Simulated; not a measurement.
Bulk crystal (HfS) after relaxation:

```cif
data_structure
_symmetry_space_group_name_H-M 'P-6m2'
_symmetry_Int_Tables_number 187
_cell_length_a 3.3986
_cell_length_b 3.3986
_cell_length_c 3.4512
_cell_angle_alpha 90.000
_cell_angle_beta 90.000
_cell_angle_gamma 120.000
_cell_volume 34.52
loop_
_atom_site_label
_atom_site_type_symbol
_atom_site_symmetry_multiplicity
_atom_site_Wyckoff_symbol
_atom_site_fract_x
_atom_site_fract_y
_atom_site_fract_z
_atom_site_occupancy
Hf1 Hf 1 a 0.00000 0.00000 0.00000 1
S1 S 1 f 0.66667 0.33333 0.50000 1
```

Miller indices refer to the conventional cell of P-6m2 (No. 187), a = 3.399 Å, b = 3.399 Å, c = 3.451 Å, α = 90.00°, β = 90.00°, γ = 120.00°.

Consider the (100) slab of 8 planes, 10.8 Å thick with 15 Å of vacuum as cut; outer planes S (top) and Hf (bottom), all atoms relaxed.

Computed with DFT PBE, scalar-relativistic, plane waves, PAW. Cutoff 420 eV; k points 10×10×1 on the computed 8-atom cell (Γ-centred); Gaussian smearing, width 0.10 eV; no spin polarisation. The cell repeats along c with a dipole correction in the vacuum.

The work function read from the bulk's Fermi level differs by 0.27 eV, so the slab's middle doesn't match the bulk reference (too thin, or relaxed to another structure or magnetic state).

(1) Give the surface energy (mean of both faces).

(2) Give the work function.

(3) Give the dipole of the slab along +c, per cell.

(4) The top two planes lie 1.962 Å apart in the bulk. How does relaxation change this?

Spin-orbit coupling is left out, which matters for the bands of heavy elements.

## Answers

(1) 2.76 J/m².

(2) 6.26 eV (top), 3.72 eV (bottom).

(3) -0.16 e·Å.

(4) The spacing becomes 1.720 Å (-12.4 %).

Wall-clock times, where recorded: PBE single point (2 runs, 2 to 8 atoms), 14 to 64 s each on one thread of Intel Xeon 6975P-C (Granite Rapids); PBE cell relaxation (2 atoms), 92 s on one thread of AMD EPYC 7571; PBE relaxation (8 atoms), 5.7 min on one thread of Intel Xeon 6975P-C (Granite Rapids). The times give a sense of scale, and aren't a controlled comparison. The hosts were shared, and the program was a development build.
